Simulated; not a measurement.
## Co: the effect of functional

Crystal: Co.

```
Co
1.0
     2.42013    0.00000    0.00000
    -1.21006    2.09589    0.00000
     0.00000    0.00000    7.92312
Co
4
Direct
  0.66667 0.33333 0.75000
  0.00000 0.00000 0.50000
  0.33333 0.66667 0.25000
  0.00000 0.00000 0.00000
```

The cell isn't the ideal one: volume scaled by 0.94.

Alike in all runs:

| Item | Value |
| --- | --- |
| Program | unnamed code |
| Task | single point |
| Potentials or basis | all-electron LAPW, scalar-relativistic |
| Cutoff | 305 eV (chosen from the basis error) |
| Basis error allowed | 0.002 eV/atom |
| k mesh | 12 × 12 × 4 |
| Occupations | fermi-dirac, width 0.05 eV |
| Spin | collinear spin, ferromagnetic start |
| Starting moments | [2.0, 2.0, 2.0, 2.0] μB |

```tsv
functional	pressure (GPa)	moment (μB)
LDA	-0.9	6.05
PBEsol	?	?
r2SCAN	16.4	7.02
```

Question: What does the run with functional PBEsol give?

Answer: Pressure 8.8 GPa; moment 6.24 μB.

Wall times with 4 atoms in the input: PBEsol single point, 22 s; LDA single point, 22 s; r2SCAN single point, 38 s. They ran on 4 threads of Intel Xeon Platinum 8375C (Ice Lake). Each time covers all that its run computed. The hosts were shared with other jobs. The program was a development build.
